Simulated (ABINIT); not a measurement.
A run of ABINIT 10.8.3 (patched build):

File run.abi:

```
# Pseudopotentials
pp_dirpath "./"
pseudos "Sn.upf, Se.upf, S.upf"

# Structure
acell 3*1.0
rprim
     7.1057532950     0.0000000000     0.0000000000
    -3.5528766475     6.1537628664     0.0000000000
     0.0000000000     0.0000000000    12.0262643192
ntypat 3
znucl 50 34 16
natom 3
typat 1 2 3
xred
     0.3333333333     0.6666666667     0.0076460600
     0.0000000000     0.0000000000     0.7577104000
     0.6666666667     0.3333333333     0.2346445400

# Plane-wave basis
ecut 52.0

# k points
kptopt 1
ngkpt 6 6 3
nshiftk 1
shiftk 0.0 0.0 0.0

# Exchange and correlation
ixc 7

# Bands and occupations
nband 32
occopt 3
tsmear 0.05 eV

# SCF cycle
nstep 100
tolvrs 1.0e-10

# Output
iomode 3
prtwf 0
prtden 0
prteig 0
prtebands 0
enunit 2
```

Potentials or basis: PseudoDojo NC SR LDA v0.4 stringent.

Run with:

```console
$ abinit run.abi > log 2>&1
```

Hardware: 1 thread of Arm Neoverse V1, on a shared host.

Q: How long does it take, and how much memory?

A: It took 4.6 min on 1 thread of Arm Neoverse V1, on a shared host, peak memory 0.17 GiB. Counts: scf iterations 14, mpi ranks 1, k points 17, bands 32, plane waves 9447.
